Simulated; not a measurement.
Ag: largest V_zz and pressure against volume scale

Results calculated with an electronic-structure code, not measured. Periodic Kohn-Sham DFT of a crystal at fixed atoms, scaled to volume_scale times the given cell; pressure positive in compression, energy less spherical unpolarised free atoms, largest_vzz the field gradient of largest size among the nuclei.

The cell before it is scaled or strained (space group P6_3/mmc, No. 194):
```
cell vectors (Å)
   2.8862     0.0000     0.0000
  -1.4431     2.4995     0.0000
   0.0000     0.0000    10.0000
atoms (fractions of the cell vectors)
Ag  0.33333  0.66667  0.25000
Ag  0.66667  0.33333  0.75000
Ag  0.00000  0.00000  0.00000
Ag  0.00000  0.00000  0.50000
```

Settings of every row: method all-electron PAW; functional PBE; relativity scalar; k mesh 14x14x4; filling fermi-dirac; smearing width 0.08 eV; nucleus gaussian.

Atom start moment: 0 on all atoms.

Limits: field gradient without spin-orbit coupling on heavy atoms; no gap: field gradients move with the k mesh.

| row | volume scale | V (Å³/atom) | largest V_zz (1e21 V/m^2) | pressure (GPa) |
| --- | --- | --- | --- | --- |
| 1 | 0.94 | 16.953 | 0.769 | 6.056 |
| 2 | 0.96 | 17.314 | ? | ? |
| 3 | 0.98 | 17.674 | 0.597 | 1.481 |
| 4 | 0.99 | 17.855 | 0.562 | 0.516 |
| 5 | 1.01 | 18.215 | 0.503 | -1.225 |
| 6 | 1.02 | 18.396 | 0.478 | -2.013 |
| 7 | 1.04 | 18.757 | 0.441 | -3.435 |
| 8 | 1.06 | 19.117 | 0.418 | -4.674 |

Question: what largest V_zz and pressure should row 2 give?

Worked fit of largest V_zz. Take t = volume scale − 1. The shown rows have t = -0.06, -0.02, -0.01, 0.01, 0.02, 0.04, 0.06. Least squares give largest V_zz = 0.5306 − 2.932 × t + 17.45 × t² 1e21 V/m^2; a straight line predicts inner rows, each left out in turn, worse (root mean square 0.022 against 0.00078 1e21 V/m^2). The rows lie off it by 0.000, 0.001, 0.000, 0.000, -0.001, 0.000, 0.001. The withheld row has t = -0.04, so the fit gives 0.5306 − 2.932 × (-0.04) + 17.45 × (-0.04)² = 0.676 1e21 V/m^2.

The calculation gave 0.677 1e21 V/m^2. The fit lies 0.001 1e21 V/m^2 (0.28 % of the column's range) below it, one unit of the last digit.

Worked fit of pressure. Take u = (V_r/V)^(2/3) − 1 with V_r = 18.215 Å³ an atom, which is twice the finite (Eulerian) strain; such expansions in the strain, on which the Birch-Murnaghan equation of state is built, carry the rest volume and the bulk modulus. The shown rows have u = 0.04903, 0.0203, 0.0134, 0, -0.00657, -0.01936, -0.03171. Least squares give pressure = −1.2239 + 123.235 × u + 478.76 × u² + 736.6 × u³ GPa; a parabola predicts inner rows, each left out in turn, worse (root mean square 0.013 against 0.0011 GPa). The rows lie off it by 0.000, 0.000, 0.001, -0.001, 0.000, 0.001, 0.000. The pressure vanishes at u = 0.0096, or V = 17.96 Å³ an atom, and there the bulk modulus at fixed shape and fractions is B = −V dP/dV = (2/3)(1 + u) dP/du = 89.2 GPa. Letting shape and atoms relax would as a rule lower it, by much in layered, chain or molecular crystals. The withheld row has u = 0.0344, so the fit gives −1.2239 + 123.235 × (0.0344) + 478.76 × (0.0344)² + 736.6 × (0.0344)³ = 3.612 GPa.

The calculation gave 3.615 GPa. The fit lies 0.003 GPa (0.028 % of the column's range) below it; its largest miss of a shown row is 0.001 GPa.

Cost: 8 timed runs behind this (inputs of 4 atoms) needed 14 to 31 s of wall time each (median 22 s), on one thread of Intel Xeon Platinum 8259CL (Skylake/Cascade Lake) or Intel Xeon Platinum 8488C (Sapphire Rapids). Launch command: `dft run input.yaml --threads 1 --pin off --max-ram 4096MiB --backend cpu --events-out ev --progress --plain --runs-dir out`. The hosts were shared with other jobs. The program was a development build.
